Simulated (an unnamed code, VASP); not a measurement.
TiCo3: VASP beside the unnamed code

File INCAR:

```
SYSTEM = TiCo3
PREC = Accurate
ENCUT = 520
EDIFF = 1E-7
ISMEAR = -1
SIGMA = 0.05
LREAL = .False.
LASPH = .True.
NELM = 150
ALGO = Normal
ISIF = 2
LWAVE = .False.
LCHARG = .False.
ISPIN = 2
MAGMOM = 2 2 2 1
LORBIT = 11
LMAXMIX = 4
GGA = PE
NBANDS = 32
```

The input KPOINTS:

```
regular mesh
0
Gamma
  8 8 8
  0 0 0
```

POSCAR

```
TiCo3
1.0
    3.5710000000      0.0000000000      0.0000000000
    0.0000000000      3.5710000000      0.0000000000
    0.0000000000      0.0000000000      3.5710000000
Co Ti
3 1
Direct
    0.4934180000      0.5041760000     -0.0023780000
    0.5045610000     -0.0050650000      0.5025660000
   -0.0135290000      0.5045120000      0.5042030000
   -0.0096540000      0.0092580000     -0.0112400000
```

The input input.yaml:

```yaml
crystal:
  lattice:
    - [3.571, 0.0, 0.0]
    - [0.0, 3.571, 0.0]
    - [0.0, 0.0, 3.571]
  atoms:
    - { symbol: Co, position: [0.493418, 0.504176, -0.002378], spin: 2.0 }
    - { symbol: Co, position: [0.504561, -0.005065, 0.502566], spin: 2.0 }
    - { symbol: Co, position: [-0.013529, 0.504512, 0.504203], spin: 2.0 }
    - { symbol: Ti, position: [-0.009654, 0.009258, -0.01124], spin: 1.0 }
hamiltonian:
  xc: pbe
  pseudopotentials: { kind: paw }
magnetization:
  spin_polarized: true
kpoints:
  mp_grid: { grid: [8, 8, 8] }
scf:
  occupations: { method: fermi_dirac, width: 0.05 }
output:
  forces: true
  stress: true
  eigenvalues: true
```

Change from the starting cell: atoms moved at random, drawn with an rms of 0.05 Å.

Alike in both runs: task single point; functional PBE; k mesh 8 × 8 × 8; occupations fermi-dirac, width 0.05 eV; collinear spin, ferromagnetic start.

|  | VASP | unnamed code |
| --- | --- | --- |
| version | VASP 6.6.1 | unnamed code |
| potentials or method | VASP PAW PBE potentials, release 64 (Co, Ti_sv) | unnamed-code PAW |
| plane-wave cutoff (eV) | 520 | 420 |
| valence electrons in the cell | 39 | 63 |

|  | VASP | unnamed code | unnamed code less VASP |
| --- | --- | --- | --- |
| gap on the k mesh at the Fermi level (eV) | none | none | - |
| pressure (GPa) | 2.2 | 6.1 | +3.88 |
| largest component of the traceless stress (GPa) | 0.19 | 0.16 | -0.027 |
| rms of the force components (eV/Å) | 0.282 | 0.299 | +0.0169 |
| net moment per atom (μB) | 0.34 | 0.64 | +0.295 |
| size of the moment on the site where the two differ most (μB) | 0.55 | 1.04 | +0.495 |

The net moments differ so much that the two runs ended in different magnetic states, which moves the other rows too. Site moments also hang on the region over which each program counts them. Atom by atom the forces differ by 0.022 eV/Å (rms over components). A gap of «none» marks a metal or a gap that the smearing closes. The two sets of potentials don't hold the same shells in valence.

Caveats: the starting moments weren't kept (unnamed code).

How long it took:

- unnamed code: 67 s of wall time on 2 threads of an Arm Neoverse V2, started by `dft run input.yaml --threads 2 --pin off --max-ram 5120MiB --backend cpu --events-out ev --progress --plain --runs-dir out`.

Each time is that of a single run on a shared host, so it is rough. A run may also have computed things that aren't shown. The unnamed code was a development build.
